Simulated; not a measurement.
InAgO2: input and output

Input file of the program:

```yaml
crystal:
  lattice:
    - [1.663263, 2.880853, 0.0]
    - [-1.663263, 2.880853, 0.0]
    - [0.0, 0.0, 12.593774]
  atoms:
    - { symbol: O, position: [0.3333, 0.3334, 0.0851] }
    - { symbol: O, position: [0.6666, 0.6667, 0.5851] }
    - { symbol: O, position: [0.3333, 0.3334, 0.4149] }
    - { symbol: O, position: [0.6667, 0.6667, 0.9149] }
    - { symbol: In, position: [0.0, 0.0, 0.0] }
    - { symbol: In, position: [0.0, 0.0, 0.5] }
    - { symbol: Ag, position: [0.3333, 0.3334, 0.25] }
    - { symbol: Ag, position: [0.6666, 0.6667, 0.75] }
  symmetry: { tolerance: 0.0003 }
kpoints:
  mp_grid: { grid: [9, 9, 2], shift: [0, 0, 0] }
  band_path:
    path:
      - [0.0, 0.0, 0.0]
      - [0.49999993, -2.6e-07, 0.0]
      - [0.6666664, 0.33333294, 0.0]
      - [0.0, 0.0, 0.0]
      - [0.0, 0.0, 0.5]
      - [0.49999993, -2.6e-07, 0.5]
      - [0.6666664, 0.33333294, 0.5]
      - [0.0, 0.0, 0.5]
    npoints: 7
magnetization:
  spin_polarized: false
scf:
  occupations: { method: fermi_dirac, width: 0.0314 }
  lower_state_search: "off"
  max_iter: 200
hamiltonian:
  pseudopotentials: { kind: paw }
  xc: r2scan
basis:
  ecutwfc: 500
  fft_grid_basis: typed
output:
  forces: true
  stress: true
  eigenvalues: true
  bader: true
  populations: true
  elf: true
  write_potential: true
  volumetric_format: npy
  dos:
    e_range: [-12, 8]
    de: 0.05
    projected: { site_lists: { Ag: [Ag], In: [In], O: [O] } }
checkpoint:
  read: saved_state
```

The saved state is an earlier solution for the same cell, perhaps on another mesh. 

Excerpt of what it printed:

```
Warning: the atoms were moved onto the symmetric positions of the space group found under crystal.symmetry.tolerance 3.0e-4 (fractional; no operation is sought that the atoms, as they stand in a round, miss by more than twice it, and no atom is moved by as much as it), and the run uses the moved positions.
Pseudopotentials: kind: paw
Pseudopotential: O, paw, valence charge 6, recommended cutoff 500 eV (meta_gga), O.paw
Pseudopotential: In, paw, valence charge 13, recommended cutoff 500 eV (meta_gga), In.paw
Pseudopotential: Ag, paw, valence charge 19, recommended cutoff 500 eV (meta_gga), Ag.paw
Functional definition: r2SCAN
  exchange = r2scan_x(k0 = k0, k1 = k1, a1 = a1)
  correlation = r2scan_c
Crystal: 8 atoms, lattice volume = 120.689 Å³
Basis set: ecut = 500 eV, 3009 PW (Γ), exchange–correlation on 100×100×384 points (64 copies of the dense FFT grid, shifted against one another)
Bands: 53, of which v1, the nominal top of the filled ones, is band 44 counted from 1 (43 counted from 0)
Symmetry: 24 space group operations
Space group: P63/mmc (ITA 194), of the structure as read, at distance tolerance 1.5e-3 Å
k-points: 24 of 162
Initial density: read from a saved state, or passed on in memory by an earlier SCF of this step, an earlier step, the calling program or the single point that the run made first
Functional: x = r2scan, c = r2scan; τ floored in thin density (d = 2e-4 eV/Å³)
SCF iter   1: F=-28705.3677 eV  Δρ=7.71e-4  dr2=1.79e-4  dr2_τ=1.14e-2
SCF iter   2: F=-28705.3696 eV  Δρ=4.16e-4  dr2=5.94e-5  dr2_τ=5.81e-5
SCF iter   3: F=-28705.3697 eV  Δρ=2.04e-4  dr2=1.56e-5  dr2_τ=1.23e-5
SCF iter   4: F=-28705.3697 eV  Δρ=4.75e-5  dr2=1.60e-6  dr2_τ=4.24e-7
SCF iter   5: F=-28705.3697 eV  Δρ=2.18e-5  dr2=2.37e-7  dr2_τ=8.81e-8
SCF iter   6: F=-28705.3697 eV  Δρ=7.17e-6  dr2=3.63e-8  dr2_τ=5.55e-9
Free energy (F): -28705.3697 eV
Harris-Foulkes:  -28705.3697 eV  (|F-HF|=1.22e-8)
Internal energy: -28705.3697 eV  (E = F + TS)
E sigma→0 (E₀):  -28705.3697 eV
Entropy (-TS):    0.0000 eV (-0.000 meV/atom)
Fermi energy:    9.6193 eV
--- Forces (eV/Å), atoms counted from 1 ---
  atom   1  O      0.0000     0.0000    -0.2608
  atom   2  O      0.0000     0.0000    -0.2608
  atom   3  O      0.0000     0.0000     0.2608
  atom   4  O      0.0000     0.0000     0.2608
  atom   5  In     0.0000     0.0000     0.0000
  atom   6  In     0.0000     0.0000     0.0000
  atom   7  Ag     0.0000     0.0000     0.0000
  atom   8  Ag     0.0000     0.0000     0.0000
--- Stress (GPa, compression-positive) ---
       -3.4234       0.0000       0.0000
        0.0000      -3.4234       0.0000
        0.0000       0.0000      -0.6223
  P = ⅓ Tr σ = -2.4897 GPa (-24.897 kbar)
--- Löwdin populations: 8 sites ---
  site symbol       q [e]
     0      O      6.8237
     1      O      6.8237
     2      O      6.8237
     3      O      6.8237
     4     In     11.8129
     5     In     11.8129
     6     Ag     18.4114
     7     Ag     18.4114
  spilling = 0.0029 (of n_electrons = 88.0000)
--- Bader charges: 8 sites ---
  site symbol  charge [e]  shift [e]
     0      O     -1.2283     0.0006
     1      O     -1.2283     0.0006
     2      O     -1.2283     0.0006
     3      O     -1.2283     0.0006
     4     In      1.9455     0.0010
     5     In      1.9455     0.0010
     6     Ag      0.5111     0.0003
     7     Ag      0.5111     0.0003
```

Origin: a database entry at a rescaled volume.

Cost: the run behind this (8 atoms in its input) took 2.2 min on one thread (processor not recorded). The program was a development build.
